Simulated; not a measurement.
The system is NbRh.

```
CELL_PARAMETERS angstrom
2.84200 0.00000 0.00000
0.00000 2.84200 0.00000
0.00000 0.00000 3.80900
ATOMIC_POSITIONS crystal
Rh 0.50000 0.50000 0.50000
Nb 0.00000 0.00000 0.00000
```

Base run:

| Quantity | Value |
| --- | --- |
| Program | unnamed code |
| Functional | PBEsol |
| Potentials or basis | all-electron LAPW, scalar-relativistic |
| Cutoff | 247 eV (chosen from the basis error) |
| Basis error allowed | 0.001 eV/atom |
| k mesh | 7 × 7 × 5 |
| Occupations | fermi-dirac, width 0.05 eV |
| Spin | no spin polarisation |

Its results: pressure -0.5 GPa.

Question: After a change of settings the same cell gave: pressure -1.0 GPa. Which change was it?
A. functional from PBEsol to r2SCAN; k mesh from 7 × 7 × 5 to 9 × 9 × 7
B. k mesh from 7 × 7 × 5 to 9 × 9 × 7
C. functional from PBEsol to LDA; k mesh from 7 × 7 × 5 to 9 × 9 × 7

Answer: B.

Caveats: the k mesh is thin for a metal, which can move the energy by tens of meV per atom (some runs).

Run times: 5 timed runs behind this (inputs of 2 atoms) took 12 to 92 s of wall time each (median 20 s), on one thread of Intel Xeon 6975P-C (Granite Rapids) or Intel Xeon Platinum 8488C (Sapphire Rapids). The hosts were shared with other jobs. The program was a development build.
